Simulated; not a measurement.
## Ti₃AlC: relaxed-ion elastic tensor

Computed with DFT PBE, scalar-relativistic, plane waves, PAW. Cutoff 420 eV, 10×10×10 k-points (Γ-centred), Fermi-Dirac smearing of 0.15 eV. No spin polarisation.

The cell, relaxed at this level:
```xyz
5
Lattice="4.1826 0.0000 0.0000 0.0000 4.1826 0.0000 0.0000 0.0000 4.1826" Properties=species:S:1:pos:R:3 pbc="T T T"
Ti    2.0913    2.0913    0.0000
Ti    2.0913    0.0000    2.0913
Ti    0.0000    2.0913    2.0913
Al    0.0000    0.0000    0.0000
C     2.0913    2.0913    2.0913
```

It was relaxed at this level from a Materials Project cell. In a metal, frequencies and elastic constants depend on the k mesh and the smearing, soft modes and shear constants most.

**Question.** Give the relaxed-ion elastic constants (GPa, Voigt order xx yy zz yz xz xy, on the Cartesian axes of the cell above).

**Answer.**
C11 = 299.5, C12 = 76.8, C13 = 76.8, C22 = 299.5, C23 = 76.8, C33 = 299.5, C44 = 79.2, C55 = 79.2, C66 = 79.2 GPa; the others vanish.

**Question.** Is the crystal stable against homogeneous strain?

**Answer.** Yes: the least eigenvalue of the tensor is 79.2 GPa.

**Question.** And the moduli of a polycrystal (Hill averages)?

**Answer.** B = 151 GPa, G = 91 GPa, E = 227 GPa, ν = 0.25.

Run time: the PBE elastic-constant run behind this (5 atoms in its input) took 95 s on one thread of Arm Neoverse V2, with a peak memory of 0.6 GiB. Command: `dft run input.yaml --threads 1 --pin off --max-ram 2560MiB --backend cpu --events-out ev --progress --plain --runs-dir out`. The host was shared, and the program was a development build.
